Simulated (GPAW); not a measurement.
## TiRh in GPAW: convergence with plane-wave cutoff (eV)

Input of the first run (plane-wave cutoff (eV) 200); the others differ in this setting and in those tied to it:

run.py

```python
from ase import Atoms
from ase.dft.bandgap import bandgap
from ase.io import write
from ase.units import GPa
from gpaw import GPAW, PW

atoms = Atoms(['Rh', 'Ti'],
              cell=[[3.115202, 0.0, 0.0],
                    [0.0, 3.115202, 0.0],
                    [0.0, 0.0, 3.115202]],
              scaled_positions=[[0.0, 0.0, 0.0],
                                [0.5, 0.5, 0.5]],
              pbc=True)

calc = GPAW(mode=PW(200),
            xc='MGGA_X_R2SCAN+MGGA_C_R2SCAN',
            kpts={'size': (9, 9, 9), 'gamma': True},
            occupations={'name': 'fermi-dirac', 'width': 0.05},
            nbands=26,
            convergence={'density': 1e-05, 'energy': 1e-05},
            maxiter=100,
            txt='gpaw.txt')
atoms.calc = calc
energy = atoms.get_potential_energy()
forces = atoms.get_forces()
stress = atoms.get_stress()
calc.write('gs.gpw')
write('result.traj', atoms)
print(f'Energy: {energy:.6f} eV')
print('Forces (eV/A):')
print(forces.round(4))
print('Stress (GPa):', (stress / GPa).round(3))
print('Fermi level:', round(calc.get_fermi_level(), 4), 'eV')
print(f'Gap: {bandgap(calc)[0]:.4f} eV, direct: {bandgap(calc, direct=True)[0]:.4f} eV')
```

Potentials or basis: GPAW PAW data sets (gpaw-data 1.2.1), pw.

Command:

```bash
$ OMP_NUM_THREADS=1 python run.py
```

The cell comes from a database or a generator and needn't be the stable form of this composition.

Hardware: 1 thread of Intel(R) Xeon(R) Platinum 8488C (Sapphire Rapids), with other jobs on the host.

```tsv
plane-wave cutoff (eV)	energy less the tightest run, at zero smearing (meV/atom)	pressure (GPa)	SCF cycles	CPU time (s)	peak memory (GiB)
200	739.33	-24.43	13	22	0.29
250	463.73	-7.27	14	26	0.29
300	295.84	-9.82	14	36	0.29
350	144.72	-8.15	14	29	0.29
400	66.86	-5.05	14	29	0.3
500	32.81	-2.97	14	47	0.31
600	22.39	-3.10	14	50	0.32
800	4.77	-2.78	14	82	0.34
1000	0.00	-2.55	14	110	0.36
```

Not settled before the last step: the energy (to 1 meV/atom), the pressure (to 0.1 GPa). The tightest run that finished is the yardstick and may itself not be fully converged.

Caveat, for the tightest run too: the PAW data sets were made with another functional, which shifts forces and pressure a little.
